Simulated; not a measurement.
Before relaxation, clean slab, lower planes held (Ti, Fm-3m (No. 225), (1 1 1) face):

```yaml
crystal:
  lattice:
    - [5.81530, 0.00000, 0.00000]
    - [-2.90765, 5.03619, 0.00000]
    - [0.00000, 0.00000, 20.74817]
  atoms:
    - { symbol: Ti, position: [0.33333, 0.16667, 0.38558] }
    - { symbol: Ti, position: [0.33333, 0.66667, 0.38558] }
    - { symbol: Ti, position: [0.83333, 0.16667, 0.38558] }
    - { symbol: Ti, position: [0.83333, 0.66667, 0.38558] }
    - { symbol: Ti, position: [0.66667, 0.33333, 0.50000] }
    - { symbol: Ti, position: [0.66667, 0.83333, 0.50000] }
    - { symbol: Ti, position: [0.16667, 0.33333, 0.50000] }
    - { symbol: Ti, position: [0.16667, 0.83333, 0.50000] }
    - { symbol: Ti, position: [0.00000, 0.50000, 0.61442] }
    - { symbol: Ti, position: [0.00000, 0.00000, 0.61442] }
    - { symbol: Ti, position: [0.50000, 0.50000, 0.61442] }
    - { symbol: Ti, position: [0.50000, 0.00000, 0.61442] }
```

Theory: DFT PBE, scalar-relativistic, plane waves, PAW. Plane waves to 420 eV, a k mesh through Γ of 4×4×1 on the computed 12-atom cell and Gaussian smearing (0.10 eV); no spin polarisation. The cell repeats along c with a dipole correction in the vacuum.

Atoms 1, 2, 3, 4 (counted from 1) are held. The cell is fixed. Force threshold 0.03 eV/Å.

Question: Where does it end?

Answer: The energy falls by 0.253 eV in 4 steps, to:

```
Ti
1.0
     5.81530    0.00000    0.00000
    -2.90765    5.03619    0.00000
     0.00000    0.00000   20.74817
Ti
12
Direct
  0.33333 0.16667 0.38558
  0.33333 0.66667 0.38558
  0.83333 0.16667 0.38558
  0.83333 0.66667 0.38558
  0.66667 0.33333 0.49381
  0.66667 0.83333 0.49381
  0.16667 0.33333 0.49381
  0.16667 0.83333 0.49381
  0.00000 0.50000 0.60205
  0.00000 0.00000 0.60205
  0.50000 0.50000 0.60205
  0.50000 0.00000 0.60205
```

The reference crystal is the fcc form of Ti, which isn't its usual structure.

Cost: 1 run of about 1.5 core-minutes, on Arm Neoverse V1 (shared hosts).